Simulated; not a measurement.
# Cd2SeS: the effect of functional

Crystal: Cd2SeS.

```
Cd Se S
1.0
     4.26881    0.00000    0.00000
    -2.13440    3.69690    0.00000
     0.00000    0.00000    6.96084
Cd Se S
2 1 1
Direct
  0.33333 0.66667 0.00964
  0.00000 0.00000 0.49023
  0.33333 0.66667 0.62575
  0.00000 0.00000 0.12238
```

The cell comes from a database or a generator and needn't be the stable form of this composition.

The cell isn't the ideal one: volume scaled by 0.98.

Alike in all runs:

```yaml
Program: an electronic-structure code
Task: single point
Potentials_or_basis: all-electron LAPW, scalar-relativistic
Cutoff: 250 eV (chosen from the basis error)
Basis_error_allowed: 0.002 eV/atom
k_mesh: 7 × 7 × 4
Occupations: fermi-dirac, width 0.05 eV
Spin: no spin polarisation
```

```csv
functional,gap on the mesh (eV),pressure (GPa),largest force (eV/Å)
LDA,0.46,-4.0,0.03
PBEsol,?,?,?
r2SCAN,1.20,-0.7,0.03
```

**Question.** What does the run with functional PBEsol give?

**Answer.** gap on the mesh 0.60 eV; pressure -2.0 GPa; largest force 0.04 eV/Å.

Wall time of the runs with 4 atoms in the input: PBEsol single point, 32 s on 2 threads of Arm Neoverse V2; LDA single point, 37 s on 2 threads of Arm Neoverse V1; r2SCAN single point, 45 s on 2 threads of Arm Neoverse V1. This isn't a like-for-like benchmark. The hosts were shared with other jobs. The program was a development build.
